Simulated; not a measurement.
## Bands of Sb

```
Sb
1.0
     4.52770    0.00000    0.00000
     0.00000    4.42110    0.00000
    -1.32052    0.00000    6.36435
Sb
4
Direct
  0.66007 0.75000 0.31633
  0.06336 0.25000 0.23724
  0.93664 0.75000 0.76276
  0.33993 0.25000 0.68367
```

Atoms are numbered in the order listed.

The conventional cell has a = 4.528 Å, b = 4.421 Å, c = 6.500 Å, α = 90.00°, β = 101.72°, γ = 90.00°. Around Sb (atom 1) lie 3 Sb at 2.92 to 2.98 Å. Sb (atom 2) is surrounded by 3 Sb at 2.92 to 2.98 Å.

Structure from Materials Project entry mp-567409 (possibly hypothetical), not relaxed further.

Spin–orbit coupling is left out, though it moves levels of the heavy atoms by tenths of an eV or more.

Theory: DFT, r2SCAN, all-electron LAPW, scalar-relativistic.

Settings: a Γ-centred 9×9×7 k mesh, Fermi–Dirac smearing of 0.08 eV, basis error target 1 meV/atom, no spin polarisation.

Points in fractions of the reciprocal vectors of this cell: Γ (0, 0, 0), Z (0, 0.5, 0), D (0, 0.5, 0.5), B (0, 0, 0.5), A (-0.5, 0, 0.5), E (-0.5, 0.5, 0.5), C2 (-0.5, 0.5, 0). The path joins them by straight lines in the order Γ–Z–D–B–Γ–A–E–Z–C2; legs that retrace an earlier one aren't tabulated. Energies are in eV from the Fermi level.

Question: List the levels at Γ between -14 and 5.5 eV.

Answer: -12.77, -10.21, -7.51, -6.57, -4.35, -3.66, -2.95, -2.28, -1.54, -0.19, 2.24, 2.95, 3.07, 3.24, 3.28, 3.70, 4.29.

Question: List the levels at B between -14 and 5.5 eV.

Answer: -12.42, -11.10, -7.56, -5.69, -3.48, -3.25, -2.64, -2.29, -1.88, -1.61, 0.75, 2.05, 2.38, 3.15, 4.20, 4.56, 4.86.

Question: List the levels at E between -14 and 5.5 eV.

Answer: -10.14 (×2), -8.48 (×2), -5.36 (×2), -4.02 (×2), -1.41 (×2), 2.17 (×2), 3.82 (×2), 4.91 (×2).

Question: What is the band gap?

Answer: none: bands cross the Fermi level, a metal.

Run time: the run behind this (4 atoms in its input) took 5.5 min of wall time on one thread of Arm Neoverse V1. Command: `dft run input.yaml --threads 1 --pin off --max-ram 4096MiB --backend cpu --events-out ev --progress --plain --runs-dir out`. The host was shared with other jobs. The program was a development build.
